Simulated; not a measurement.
Crystal: MgSi.

```
Si Mg
1.0
     5.33040   -1.48281    0.00000
     5.33040    1.48281    0.00000
    -1.65271    0.00000    4.48063
Si Mg
2 2
Direct
  0.34752 0.34752 0.15837
  0.65248 0.65248 0.84163
  0.10579 0.10579 0.31405
  0.89421 0.89421 0.68595
```

The cell comes from a database or a generator and needn't be the stable form of this composition.

Base run:

- Program: an electronic-structure code
- Functional: LDA
- Potentials or basis: built-in PAW
- Cutoff: 420 eV
- Density cutoff: 1680 eV
- k mesh: 9 × 9 × 6
- Occupations: fermi-dirac, width 0.05 eV
- Spin: no spin polarisation

Its results: band gap on the k mesh none (metal or under the smearing width); pressure -2.7 GPa; largest force 0.198 eV/Å.

Task: The run is repeated on the same cell with these changes: functional from LDA to PBEsol. What comes out?

Result: Band gap on the k mesh none (metal or under the smearing width); pressure -1.0 GPa; largest force 0.178 eV/Å.

PBEsol binds less tightly than LDA, so the same cell stands under more pressure.

Caveats: the PAW data sets come from PBE, with cores solved anew for the run's functional, which leaves a small shift of forces and pressure.

Not every run made on this cell is shown here.

Wall-clock times with 4 atoms in the input: LDA band structure, 7.8 s on 2 threads of Arm Neoverse V2; PBEsol band structure, 13 s on one thread of Intel Xeon at 2.3 GHz. Each time covers all that its run computed. The hosts were shared, and the program was a development build.
